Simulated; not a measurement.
SrAlSi: levels along high-symmetry lines

```
CELL_PARAMETERS angstrom
4.24978 0.00000 0.00000
-2.12489 3.68042 0.00000
0.00000 0.00000 4.77950
ATOMIC_POSITIONS crystal
Sr 0.00000 0.00000 0.00000
Al 0.66667 0.33333 0.50000
Si 0.33333 0.66667 0.50000
```

Atoms are numbered in the order listed.

Structure from Materials Project entry mp-3698 (possibly hypothetical), not relaxed further.

Method: DFT, LDA, all-electron LAPW, scalar-relativistic.

Numerical set-up: a Γ-centred 9×9×7 k mesh, Fermi–Dirac smearing of 0.05 eV, basis error target 0.5 meV/atom, no spin polarisation.

Points in fractions of the reciprocal vectors of this cell: Γ (0, 0, 0), M (0.5, 0, 0), K (0.333, 0.333, 0), A (0, 0, 0.5), L (0.5, 0, 0.5), H (0.333, 0.333, 0.5). The path joins them by straight lines in the order Γ–M–K–Γ–A–L–H–A–L; legs that retrace an earlier one aren't tabulated. Energies are in eV from the Fermi level.

Q: Is there a gap?

A: none: with an odd electron count and no spin polarisation the bands can't all be full, a metal in this set-up (spin order or a larger cell could open a gap).

Q: List the levels between -5 and 2 eV at the symmetry points.

A: 
Γ: -1.74, -1.34 (×2), -0.47, 0.80
M: -2.15, -1.50, -0.63, 1.37
K: -4.23, -1.04, -0.09, 1.98
A: -4.20, -1.00 (×2), 1.24 (×2), 1.32
L: -2.48, -1.88, -1.21, 0.78
H: -3.47, -1.60, -0.85

The run behind this (3 atoms in its input) took 13 s of wall time on one thread (processor not recorded). The program was a development build.
